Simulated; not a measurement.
The system is HfC.

```
CELL_PARAMETERS angstrom
3.34287 0.00000 0.00000
-1.67143 2.89501 0.00000
0.00000 0.00000 5.20271
ATOMIC_POSITIONS crystal
Hf 0.33333 0.66667 0.25000
Hf 0.66667 0.33333 0.75000
C 0.00000 0.00000 0.50000
C 0.00000 0.00000 0.00000
```

The cell comes from a database or a generator and needn't be the stable form of this composition.

Base run:

| Property | Result |
| --- | --- |
| Program | unnamed code |
| Functional | PBEsol |
| Potentials or basis | all-electron LAPW, non-relativistic |
| Cutoff | 275 eV |
| Density cutoff | 1100 eV |
| Basis error allowed | 0.002 eV/atom |
| k mesh | 9 × 9 × 5 |
| Occupations | fermi-dirac, width 0.05 eV |
| Spin | no spin polarisation |

Its results: pressure 4.4 GPa.

Question: After a change of settings the same cell gave: pressure -7.3 GPa. Which change was it?
A. potentials or basis from all-electron LAPW, non-relativistic to all-electron PAW datasets made for the crystal
B. functional from PBEsol to r2SCAN; potentials or basis from all-electron LAPW, non-relativistic to all-electron LAPW, scalar-relativistic
C. functional from PBEsol to LDA; potentials or basis from all-electron LAPW, non-relativistic to all-electron LAPW, scalar-relativistic

Answer: A.

Caveats: relativity is left out, which matters for the heavier elements (some runs).

Not every run made on this cell is shown here.

Wall times with 4 atoms in the input: PBEsol single point, 16 s; LDA band structure, 19 s; PBEsol band structure (5 runs), 17 to 24 s each; r2SCAN band structure, 22 s. They ran on 2 threads of Arm Neoverse V1 or Arm Neoverse V2. Each time covers all that its run computed. The hosts were shared, so the times are rough. The program was a development build.
